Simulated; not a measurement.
The crystal of KInTe2 (I4/mcm), relaxed at this level, has 36.19 Å³/atom and a gap on the mesh of 1.01 eV:

```yaml
crystal:
  lattice:
    - [-4.40749, 4.40749, 3.72560]
    - [4.40749, -4.40749, 3.72560]
    - [4.40749, 4.40749, -3.72560]
  atoms:
    - { symbol: K, position: [0.25000, 0.25000, 0.00000] }
    - { symbol: K, position: [0.75000, 0.75000, 0.00000] }
    - { symbol: In, position: [0.75000, 0.25000, 0.50000] }
    - { symbol: In, position: [0.25000, 0.75000, 0.50000] }
    - { symbol: Te, position: [0.17405, 0.32595, 0.50000] }
    - { symbol: Te, position: [0.32595, 0.82595, 0.15190] }
    - { symbol: Te, position: [0.82595, 0.67405, 0.50000] }
    - { symbol: Te, position: [0.67405, 0.17405, 0.84810] }
```

Cells of 16 atoms of this composition were thrown in at random at the volumes given and pushed apart as soft spheres, like charges further apart, which can already order a small cell. Each cell was relaxed without symmetry on coarser meshes and computed once more; the crystal stands on its own mesh of 6×6×6. All numbers below come from DFT PBE, scalar-relativistic, plane waves, PAW.

Settings: cutoff 420 eV, Γ-centred mesh 3×3×4 on the computed 16-atom cell, Gaussian smearing of 0.10 eV; no spin polarisation. Other cells take the settings in the table.

The relaxation ran on 2×2×2 (shifted) k points with a smearing of 0.1 eV.

Where do the relaxations end?

One draw a row:

```
start V/V(crystal) E − E(crystal) (meV/atom) final V/V(crystal) gap on mesh (eV) space group at 0.1 Å  k mesh P (GPa) largest force (eV/Å) relaxation
              1.08                        259               1.139              0.46                   n/a   3×3×4      0.3                  0.25  stopped early
              1.08                        150               1.192              0.76                   n/a   3×4×4      0.2                  0.13  stopped early
```

The k mesh is coarse. Spin-orbit coupling is left out, which matters for the bands of heavy elements. An odd mesh misses points on the zone edge, so a gap read on it can be too wide.

Cost: 4 runs of about 40 core-minutes in all (earlier runs that led there not counted), on Intel Xeon Platinum 8375C (Ice Lake) (shared hosts).